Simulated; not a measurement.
**Sc on a Zr site in ZrSiO4**

Computed with a plane-wave PAW code (scalar-relativistic, PAW set soft_2): PBEsol, collinear spin where a state has unpaired electrons to hold, 420 eV cutoff, k-mesh 2×2×2.

The relaxed host crystal (Kohn–Sham gap 4.70 eV over the whole zone):

```yaml
crystal:
  lattice:
    - [-3.30809, 3.30809, 2.98847]
    - [3.30809, -3.30809, 2.98847]
    - [3.30809, 3.30809, -2.98847]
  atoms:
    - { symbol: Zr, position: [0.00000, 0.00000, 0.00000] }
    - { symbol: Zr, position: [0.75000, 0.25000, 0.50000] }
    - { symbol: Si, position: [0.50000, 0.50000, 0.00000] }
    - { symbol: Si, position: [0.25000, 0.75000, 0.50000] }
    - { symbol: O, position: [0.13461, 0.31898, 0.81563] }
    - { symbol: O, position: [0.06898, 0.75335, 0.68437] }
    - { symbol: O, position: [0.06898, 0.38461, 0.31563] }
    - { symbol: O, position: [0.50335, 0.31898, 0.18437] }
    - { symbol: O, position: [0.68102, 0.49665, 0.81563] }
    - { symbol: O, position: [0.61539, 0.93102, 0.68437] }
    - { symbol: O, position: [0.24665, 0.93102, 0.31563] }
    - { symbol: O, position: [0.68102, 0.86539, 0.18437] }
```

Supercell of 36 atoms, rows of the matrix [[-1,0,-1],[0,1,1],[2,1,0]] times the cell vectors; Sc on a Zr site at (0.000, 0.000, 0.000) in fractions of the cell above. Atoms are relaxed at the host's cell; charged cells sit in a uniform background. The cell loses 1 of its 6 Zr, so this is a heavily doped crystal.

Task: How does the lattice relax around the defect, and where do the electrons go?

Result: Distances from the Sc atom (Å), by shell of the perfect crystal:

```
shell  perfect crystal  charge 0  charge -1
  4 O             2.13      2.13       2.13
  4 O             2.26      2.31       2.31
 2 Si             2.99      2.98       2.97
```

```csv
charge,moment of the cell (μB),moment on Sc (μB),gap of the cell on the mesh (eV),carriers
0,0.24,0.00,0.00,in a band of the host or near its edge
-1,0.00,0.00,4.56,none in the bands
```

On this mesh the host's own supercell has a gap of 4.73 eV.

At charge 0 a carrier lies in a band of the host or at its edge (levels aligned by the semicore states), so it isn't shown to be bound to the defect (semilocal functionals spread carriers too far and can miss a bound one), and no level is taken from that state.

No formation energy is given, since the neutral cell holds a carrier in a band.

Relaxed cell at charge -1:

```
ZrSiO4 Sc_Zr charge -1
1.0
     0.0000   -6.6162    0.0000
     6.6162    0.0000    0.0000
    -3.3081    3.3081    8.9654
Sc Zr Si O
1 5 6 24
Direct
  0.3333 0.3333 0.6667
  0.0004 0.0004 0.0008
  0.6663 0.6663 0.3325
  0.5833 0.0833 0.1667
  0.2515 0.7515 0.5029
  0.9152 0.4152 0.8304
  0.1676 0.1676 0.3351
  0.8333 0.8333 0.6667
  0.4991 0.4991 0.9982
  0.0833 0.5833 0.1667
  0.7508 0.2508 0.5017
  0.4158 0.9158 0.8317
  0.6306 0.4418 0.8836
  0.2908 0.1064 0.2128
  0.9560 0.7728 0.5456
  0.0237 0.7095 0.0474
  0.6896 0.3736 0.3791
  0.3563 0.0408 0.7126
  0.0237 0.3380 0.0474
  0.6896 0.0056 0.3791
  0.3563 0.6718 0.7126
  0.9220 0.1064 0.2128
  0.5896 0.7728 0.5456
  0.2530 0.4418 0.8836
  0.5603 0.3759 0.1206
  0.2249 0.0361 0.4498
  0.8939 0.7107 0.7877
  0.9572 0.6430 0.2859
  0.6259 0.3104 0.6207
  0.2931 0.9771 0.9542
  0.3287 0.6430 0.2859
  0.9949 0.3104 0.6207
  0.6611 0.9771 0.9542
  0.2249 0.4137 0.4498
  0.8939 0.0771 0.7877
  0.5603 0.7447 0.1206
```

Caveats: semilocal functionals make gaps too small, which shifts levels too; small supercell, so energies and levels can be off by tenths of an eV; the atoms kept the symmetry of the start, so a distorted state could lie lower.

Time and hardware: 6 of the runs behind this took 3 to 54 s of wall time each (median 11 s), on 8 threads of Arm Neoverse V2. Of these: PBEsol single point (36 atoms), 3 s; PBEsol cell relaxation (12 atoms), 12 s; PBEsol relaxation (2 runs, 36 atoms), 9.6 to 35 s each; PBEsol phonon run, 54 s. Launch command: `dft run input.yaml --threads 8 --pin off --max-ram 16384MiB --backend cpu --events-out ev --progress --plain --runs-dir out`. The times give a sense of scale, and aren't a controlled comparison. The machines were shared, and the program was a development build.
